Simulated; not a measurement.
# ZnF2 with Cl replacing F: field gradients at two levels of theory

Cell: a supercell of ZnF2 (space group Pbcn) built from a computed structure from the Materials Project (it need not be an observed phase), with the ions relaxed around the defect (PBE).

```
Zn Cl F
1.0
     0.00000    5.65624    5.14289
     4.68135    0.00000    5.14289
     4.68135    5.65624    0.00000
Zn Cl F
8 1 15
Direct
  0.45575 0.29524 0.21076
  0.96670 0.76812 0.70573
  0.54278 0.71092 0.28483
  0.05540 0.20832 0.81416
  0.05194 0.20749 0.27584
  0.53776 0.70554 0.79246
  0.48451 0.28722 0.68883
  0.95307 0.78925 0.21007
  0.92813 0.12787 0.65829
  0.47532 0.60306 0.12995
  0.78590 0.13264 0.11917
  0.29816 0.62693 0.59572
  0.35823 0.22456 0.54084
  0.85606 0.71801 0.03998
  0.38869 0.04151 0.21847
  0.87876 0.53523 0.73204
  0.11840 0.46193 0.27585
  0.60866 0.95360 0.77541
  0.16056 0.29000 0.95111
  0.64565 0.76780 0.46168
  0.71582 0.37124 0.37221
  0.20762 0.87029 0.90648
  0.49298 0.41279 0.88006
  0.03314 0.89044 0.36007
```

Atom numbers follow the list; atoms alike are taken as one site, whose name carries the number of the first.

First run. Computed with an electronic-structure code: DFT, PBE, plane waves and PAW, scalar-relativistic, 420 eV cutoff, Γ-centred 3×3×3 k-points, Fermi–Dirac smearing 0.01 eV.

```tsv
site	atom	V_zz (10²¹ V/m²)	η
Zn2	2	-2.90	0.78
Zn3	3	-1.29	0.35
Zn4	4	-2.86	0.72
Zn5	5	-2.99	0.28
Zn8	8	-1.35	0.73
Cl	9	-8.29	0.83
F10	10	-8.60	0.63
F12	12	-8.33	0.73
F13	13	-8.32	0.71
F16	16	-8.51	0.26
F18	18	8.22	0.89
F20	20	-8.54	0.65
F22	22	-8.42	0.52
F23	23	-9.77	0.51
```

Second run. The same atoms and settings, except that the functional is r2SCAN and the cutoff is 500 eV.

(1) Given the first result, estimate the second.

Results:

(1) 

| site | atom | V_zz | η | change of V_zz |
| --- | --- | --- | --- | --- |
| Zn2 | 2 | -2.97 | 0.75 | -0.07 |
| Zn3 | 3 | -1.30 | 0.33 | -0.01 |
| Zn4 | 4 | -2.96 | 0.70 | -0.10 |
| Zn5 | 5 | -3.06 | 0.28 | -0.07 |
| Zn8 | 8 | -1.35 | 0.75 | 0.00 |
| Cl | 9 | -7.52 | 0.82 | +0.77 |
| F10 | 10 | -8.10 | 0.62 | +0.50 |
| F12 | 12 | -7.84 | 0.73 | +0.49 |
| F13 | 13 | -7.81 | 0.72 | +0.51 |
| F16 | 16 | -8.00 | 0.23 | +0.51 |
| F18 | 18 | 7.73 | 0.87 | -0.49 |
| F20 | 20 | -8.02 | 0.64 | +0.52 |
| F22 | 22 | -7.93 | 0.52 | +0.49 |
| F23 | 23 | -9.38 | 0.49 | +0.39 |

The largest change of V_zz is on Cl, from -8.29 to -7.52. In per cent, |V_zz| changes by 0 to +3 on Zn, -9 on Cl, -6 to -4 on F (all sites that start above 0.5). The table leaves out 10 of the 24 sites, with |V_zz| up to 8.66; their tensors move by 0.50 at most along any direction. The statements above cover all sites.

The defect repeats with the cell of 24 atoms, so it feels its images: sites between two images don't show the values beside a lone defect, and zeros or small values of η there can come from the images' arrangement. F and Zn carry a gradient in the pure host already, so the values there aren't the defect's effect alone.
For the first run: The cell keeps the host's lattice, where the PBE pressure is 10 GPa.
For the second run: With these PAW files V_zz is typically within 2 to 3 % of all-electron values, but misses above 10 % occur on Zn.

Time and hardware: of two timed runs behind this (inputs of 24 atoms), the shorter took 3.3 min of wall time and the longer 4.9 min, on one thread of Arm Neoverse V2. Launch command: `dft run input.yaml --threads 1 --pin off --max-ram 3072MiB --backend cpu --events-out ev --progress --plain --runs-dir out`. The machines were shared, and the program was a development build.
